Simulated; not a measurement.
# CaMn2P2 (P-3m1): notebook, part 2 of 2

## Step 3: Relaxation of cell and atoms, BLYP+D3(BJ), collinear spin, ferromagnetic start

Input file input.yaml:

```yaml
crystal:
  lattice:
    - [3.7945547274, 0.0, 0.0]
    - [-1.8972773637, 3.28618079, 0.0]
    - [0.0, 0.0, 6.781744]
  atoms:
    - { symbol: Mn, position: [0.6666666667, 0.3333333333, 0.38335], spin: 4.0 }
    - { symbol: Mn, position: [0.3333333333, 0.6666666667, 0.61665], spin: 4.0 }
    - { symbol: Ca, position: [0.0, 0.0, 0.0] }
    - { symbol: P, position: [0.3333333333, 0.6666666667, 0.281995] }
    - { symbol: P, position: [0.6666666667, 0.3333333333, 0.718005] }
hamiltonian:
  xc: blyp
  pseudopotentials: { kind: paw }
  dispersion: d3bj
magnetization:
  spin_polarized: true
kpoints:
  mp_grid: { grid: [8, 8, 4] }
scf:
  occupations: { method: fermi_dirac, width: 0.05 }
output:
  forces: true
  stress: true
relax:
  f_tol: 0.01
  max_steps: 40
  cell: { stress_tol: 0.05 }
```

Potentials or basis: built-in PAW.

Started as:

```
$ dft run input.yaml --threads 2 --pin off --max-ram 5632MiB --backend cpu --events-out ev --progress --plain --runs-dir out
```

Standard output:

```text
Warning: RAYON_NUM_THREADS=2 ignored (pool sized by the plan → 2); use --threads N
Engine: dft, x86_64-unknown-linux-gnu
Pseudopotentials: kind: paw
Pseudopotential: Mn, paw, valence charge 15, recommended cutoff 420 eV (normal), Mn.paw
Pseudopotential: Ca, paw, valence charge 10, recommended cutoff 420 eV (normal), Ca.paw
Pseudopotential: P, paw, valence charge 5, recommended cutoff 420 eV (normal), P.paw
Functional definition: BLYP
  parameter beta = 0.0042
  parameter a = 0.04918
  parameter b = 0.132
  parameter c = 0.2533
  parameter d = 0.349
  exchange = b88_x(beta = beta)
  correlation = lyp_c(a = a, b = b, c = c, d = d)
Crystal: 5 atoms, lattice volume = 84.566 Å³
Basis set: ecut = 420 eV, 1643 PW (Γ), exchange–correlation on 54×54×96 points (8 copies of the dense FFT grid, shifted against one another)
Bands: 35, of which v1, the nominal top of the filled ones, is band 25 counted from 1 (24 counted from 0)
Symmetry: 12 space group operations
Space group: P-3m1 (ITA 164), of the structure as read, at distance tolerance 4.4e-5 Å
Magnetic group: BNS 164.85 (UNI 1315), of the structure as read, at distance tolerance 4.4e-5 Å
k-points: 35 of 256
Non-local potential: Mn, projectors of the file, l = 0: 3, l = 1: 2, l = 2: 3, l = 3: 1
Non-local potential: Ca, projectors of the file, l = 0: 3, l = 1: 2, l = 2: 2
Non-local potential: P, projectors of the file, l = 0: 2, l = 1: 2, l = 2: 2
PAW form: soft (Blöchl's): semilocal exchange-correlation on the pseudo side does not see the compensation charge
PAW frozen core: Mn, regenerated for the run's functional, and the local potential with it (the file was generated under x = pbe(κ = 0.804, μ = 0.2195149727645171), c = pbe(β = 0.06672455060314922))
PAW frozen core: Ca, regenerated for the run's functional, and the local potential with it (the file was generated under x = pbe(κ = 0.804, μ = 0.2195149727645171), c = pbe(β = 0.06672455060314922))
PAW frozen core: P, regenerated for the run's functional, and the local potential with it (the file was generated under x = pbe(κ = 0.804, μ = 0.2195149727645171), c = pbe(β = 0.06672455060314922))
PAW one-centre angular grid: Mn, 590 points (default); XC on 64 Gauss nodes
PAW one-centre angular grid: Ca, 110 points (default); XC on 64 Gauss nodes
PAW one-centre angular grid: P, 110 points (default); XC on 64 Gauss nodes
Initial density: superposition of atomic densities (chi_scale 0.1, normalization cell, long waves kept (reshape's long-wave potential 0.13 eV rms))
Starting moments: Σ|m| = 8 μB on 2 of 5 sites
Initial wavefunctions: pseudopotential atomic-orbital guess
Functional: x = b88, c = lyp
SCF iter   1: F=—  HF=-11160.851315 eV  |F-HF|=—  |Δ(HF+E_count)|=         —  Δρ=5.01e-2 (↑5.01e-2 ↓2.70e-2)  dr2=9.09e0  dr2_m=5.81e-1  M=6.570 μB ∫|m|=7.046 μB  β_m=0.30  ethr=3.10e-3  ⟨swp⟩=10.4  Hψ=13405  notcnv=0
Mixer restart at iter 1: flushing history
preconditioner: auto → Kerker (q_TF=auto, 2.500 Å⁻¹)  [metal: Δε(μ)=0.004 eV  Ē_g=6.683 eV  σ=0.050 eV  W_gap=0.02  n_scr=22 (ndim 8)  ℏωp=20.6 eV  f_vac=0.000  D(μ)=6.19/eV (n_scr^D=66)]
spin=Collinear: Kerker preconditioning applied to the charge; magnetization (m = ρ↑ − ρ↓) channel mixes plain (no charge-response kernel on spin).
SCF iter   2: F=—  HF=-11159.692781 eV  |F-HF|=—  |Δ(HF+E_count)|=    1.16e0  Δρ=2.70e-2 (↑2.58e-2 ↓2.70e-2)  dr2=2.63e0  dr2_m=3.49e-1  M=6.375 μB ∫|m|=6.865 μB  β_m=0.45  ethr=3.10e-3  ⟨swp⟩=3.2  Hψ=4293  notcnv=0  defer=191
SCF iter   3: F=—  HF=-11160.589131 eV  |F-HF|=—  |Δ(HF+E_count)|=   8.96e-1  Δρ=2.94e-2 (↑2.22e-2 ↓2.94e-2)  dr2=4.04e-1  dr2_m=4.66e-1  M=5.654 μB ∫|m|=6.260 μB  β_m=0.73  ethr=3.10e-3  ⟨swp⟩=3.3  Hψ=4130  notcnv=0  defer=191
[... 84 lines left out ...]
SCF iter   2: F=—  HF=-11162.034874 eV  |F-HF|=—  |Δ(HF+E_count)|=   5.16e-7  Δρ=1.79e-5 (↑1.79e-5 ↓1.11e-5)  dr2=8.14e-8  dr2_m=1.05e-7  M=3.567 μB ∫|m|=4.005 μB  β_m=0.53  ethr=2.03e-9  ⟨swp⟩=2.8  Hψ=4589  notcnv=0
SCF iter   3: F=—  HF=-11162.034874 eV  |F-HF|=—  |Δ(HF+E_count)|=   2.93e-7  Δρ=6.91e-6 (↑4.30e-6 ↓6.91e-6)  dr2=1.38e-8  dr2_m=1.00e-8  M=3.567 μB ∫|m|=4.005 μB  β_m=0.59  ethr=1.63e-10  ⟨swp⟩=2.2  Hψ=4231  notcnv=0
SCF iter   4: F=—  HF=-11162.034874 eV  |F-HF|=—  |Δ(HF+E_count)|=   1.45e-7  Δρ=4.65e-6 (↑4.65e-6 ↓1.52e-6)  dr2=3.24e-8  dr2_m=3.13e-9  M=3.567 μB ∫|m|=4.005 μB  β_m=0.77  ethr=2.77e-11  ⟨swp⟩=2.0  Hψ=3802  notcnv=0
SCF iter   5: F=—  HF=-11162.034874 eV  |F-HF|=—  |Δ(HF+E_count)|=   7.70e-8  Δρ=3.89e-6 (↑3.89e-6 ↓1.97e-6)  dr2=4.08e-8  dr2_m=7.36e-10  M=3.567 μB ∫|m|=4.005 μB  β_m=0.89  ethr=2.77e-11  ⟨swp⟩=2.0  Hψ=3302  notcnv=0
SCF iter   6: F=—  HF=-11162.034874 eV  |F-HF|=—  |Δ(HF+E_count)|=   4.28e-8  Δρ=1.23e-6 (↑1.23e-6 ↓8.37e-7)  dr2=5.69e-9  dr2_m=3.67e-11  M=3.567 μB ∫|m|=4.005 μB  β_m=0.87  ethr=2.77e-11  ⟨swp⟩=2.1  Hψ=4125  notcnv=0
SCF iter   7: F=—  HF=-11162.034874 eV  |F-HF|=—  |Δ(HF+E_count)|=   3.27e-9  Δρ=1.34e-7 (↑1.34e-7 ↓1.01e-7)  dr2=2.14e-11  dr2_m=4.76e-12  M=3.567 μB ∫|m|=4.005 μB  β_m=0.93  ethr=1.14e-11  ⟨swp⟩=2.2  Hψ=3466  notcnv=0
SCF iter   8: F=—  HF=-11162.034874 eV  |F-HF|=—  |Δ(HF+E_count)|=  2.55e-10  Δρ=5.87e-8 (↑5.87e-8 ↓4.91e-8)  dr2=1.17e-11  dr2_m=1.15e-13  M=3.567 μB ∫|m|=4.005 μB  β_m=0.97  ethr=1.00e-12  ⟨swp⟩=1.6  Hψ=2525  notcnv=0
SCF iter   9: F=-11162.034874 eV  HF=-11162.034874 eV  |F-HF|=2.73e-11  |Δ(HF+E_count)|=  2.55e-11  Δρ=7.12e-8 (↑7.12e-8 ↓6.99e-8)  dr2=2.68e-11  dr2_m=2.88e-14  M=3.567 μB ∫|m|=4.005 μB  ethr=1.00e-12  ⟨swp⟩=3.0  Hψ=7731  notcnv=0
SCF 6 converged in 9 iterations: F = -11162.034874 eV  dr2 = 2.68e-11
relax step   6: F+E_penalty+E_count = -11162.03487449 eV  Δ(F+E_penalty+E_count) = +5.453e-4 eV  max|allowed force component| = 6.222e-4 eV/Å  Δτ_max = 0.0000 Å  P = -0.012 GPa  Ω = 80.533 Å³  stress off target by 1.36e-2 GPa  SCF on the basis re-selected at this cell (its energy is not comparable with the rows above)  (9 SCF iters)
basis re-selected at this cell: Δ(F+E_penalty+E_count) = +5.453e-4 eV, ΔP = -0.010 GPa vs the last step (what re-selecting the basis moved, of the pressure what is left beyond the Pulay correction that the steps carried, after the strain that the cell walked since its last selection, with what the two solves' SCF thresholds leave and, on support functions, any second-order correction that the steps lacked; it is no measure of the basis error at this ecutwfc). The dense FFT grid was sized anew with the basis: this SCF ran on 27×27×45 points, the steps before it on 27×27×48, so part of this shift can come from that change (see relax.cell in the input reference). This SCF's stress stands 1.36e-2 GPa from its target on what of the cell is left free (relax.cell.stress_tol is 5.00e-2 GPa) and its largest allowed force component is 6.22e-4 eV/Å (relax.f_tol is 1.00e-2 eV/Å): within both
SCF converged after 9 iterations
Magnetization: 3.5671 μB (26.7835 up, 23.2165 down)
Absolute magnetization: 4.0078 μB (∫|ρ↑−ρ↓|, with the PAW one-centre terms)
Spin contamination: 0.1080 ħ² per cell (⟨S²⟩ above its minimum at these occupations)
Per-site moments (μB) at R_I (Å): [(1.710761014426017, 0.9314148249657632), (1.7107610144260164, 0.9314148249657632), (0.00034983782883590185, 1.1718221141320053), (-0.06596873564720002, 0.9314148249657632), (-0.0659687356471999, 0.9314148249657632)]
Free energy (F): -11162.034874 eV
Harris-Foulkes:  -11162.034874 eV  (|F-HF|=2.73e-11)
Internal energy: -11162.008745 eV  (E = F + TS)
E sigma→0 (E₀):  -11162.021809 eV
Entropy (-TS):   -0.026130 eV (-5.226 meV/atom)
Fermi energy:    12.202857 eV
--- Per-component energies (eV) ---
  E_band       = -589.727193
  E_kinetic    = 1047.096015
  E_local      = -6049.210184  (includes V_loc(G=0)·N_el)
  E_nonlocal   = 615.106105
  E_hartree    = 2527.782916
  E_xc         = -486.481417
  E_vxc        = -580.870082  (∫ρ·V_xc dr)
  E_paw        = -4635.191462  (= ΣΔE_a)
  E_vpaw       = -677.415315  (= ΣTr[D̂ρ^β])
  E_aug_tail   = -0.000019  (compensation charges beyond the density's cutoff)
  E_ewald      = -4176.825431
  E_disp       = -4.360621  (pairwise vdW)
  E_core_change = 0.075354  (= ΣΔE_core)
  E_smearing   = -0.026130  (= −TS)
  E_closure    = -0.000000  (closes the sum)
  Σ components = -11162.034874   (vs F -11162.034874, Δ=0.00e0)
--- Forces (eV/Å), atoms counted from 1 ---
  atom   1  Mn    -0.00000000    -0.00000000     0.00046518
  atom   2  Mn     0.00000000     0.00000000    -0.00046518
  atom   3  Ca     0.00000000     0.00000000     0.00000000
  atom   4  P     -0.00000000     0.00000000     0.00062222
  atom   5  P      0.00000000    -0.00000000    -0.00062222
  max |Σ_I F_I| component: 6.94e-18 eV/Å
--- Stress (GPa, compression-positive) ---
       -0.010881      -0.000000       0.000000
       -0.000000      -0.010881      -0.000000
        0.000000      -0.000000      -0.013594
  P = ⅓ Tr σ = -0.0118 GPa (-0.118 kbar)
--- Relaxed structure (5 steps of the walk, 5 accepted, 1 SCFs on fresh bases) ---
  F+E_penalty+E_count = -11162.03487449 eV   max|allowed force component| = 6.222e-4 eV/Å   (the final SCF, on the basis selected at the relaxed cell)
  cell:  # Å, volume = 80.5333 Å³
    - [3.7411667650323723, -1.1099723464518069e-33, -1.6723364348478603e-17]
    - [-1.8705833825161862, 3.239945458312083, 8.361682174239301e-18]
    - [-2.9888507078524025e-17, 7.935105793926894e-34, 6.64401639080724]
  atoms:
    - { symbol: Mn, position: [0.6666666666666666, 0.33333333333333337, 0.38243239588892] }
    - { symbol: Mn, position: [0.33333333333333337, 0.6666666666666667, 0.61756760411108] }
    - { symbol: Ca, position: [9.166611655076257e-35, -1.8168150838772773e-34, 1.2789656141376077e-20] }
    - { symbol: P, position: [0.33333333333333337, 0.6666666666666667, 0.277716646432152] }
    - { symbol: P, position: [0.6666666666666666, 0.33333333333333337, 0.7222833535678479] }
```

Run time: 1.8 min. Hardware: 2 threads of Intel Xeon at 2.50GHz (Skylake/Cascade Lake), shared host; peak memory 0.54 GiB.

Results:

- Free energy: -11162.0349 eV
- Relaxed volume: 16.11 Å³/atom
- Relaxed cell: a = 3.741 Å, b = 3.741 Å, c = 6.644 Å, α = 90.00°, β = 90.00°, γ = 120.00°
- Space group after relaxing (to 0.05 Å): P-3m1 (No. 164)
- Energy gained by relaxing: 11.8 meV/atom
- Ionic steps: 6
- Pressure after relaxing: 0.0 GPa
- Net moment: 3.57 μB per cell
- Absolute moment: 4.01 μB per cell
- Site moments: Mn +1.71; Ca +0.00; P -0.07 μB

Step by step:
```tsv
step	energy change (eV)	largest force (eV/Å)	volume (Å³)
1	0.0000	0.1200	84.57
2	-0.0393	0.3109	79.92
3	-0.0591	0.0522	80.66
4	-0.0595	0.0118	80.55
5	-0.0596	0.0005	80.53
6	-0.0590	0.0006	80.53
```

Final structure:
```yaml
crystal:
  lattice:
    - [3.74117, 0.00000, 0.00000]
    - [-1.87058, 3.23995, 0.00000]
    - [0.00000, 0.00000, 6.64402]
  atoms:
    - { symbol: Mn, position: [0.66667, 0.33333, 0.38243] }
    - { symbol: Mn, position: [0.33333, 0.66667, 0.61757] }
    - { symbol: Ca, position: [0.00000, 0.00000, 0.00000] }
    - { symbol: P, position: [0.33333, 0.66667, 0.27772] }
    - { symbol: P, position: [0.66667, 0.33333, 0.72228] }
```

Caveat: the plane-wave basis is chosen anew once the cell has moved, so the energies of steps on either side of that aren't comparable; only a ferromagnetic start was run, and an antiferromagnetic order may lie lower in energy; the PAW data sets come from PBE, with cores solved anew for the run's functional, which leaves a small shift of forces and pressure.
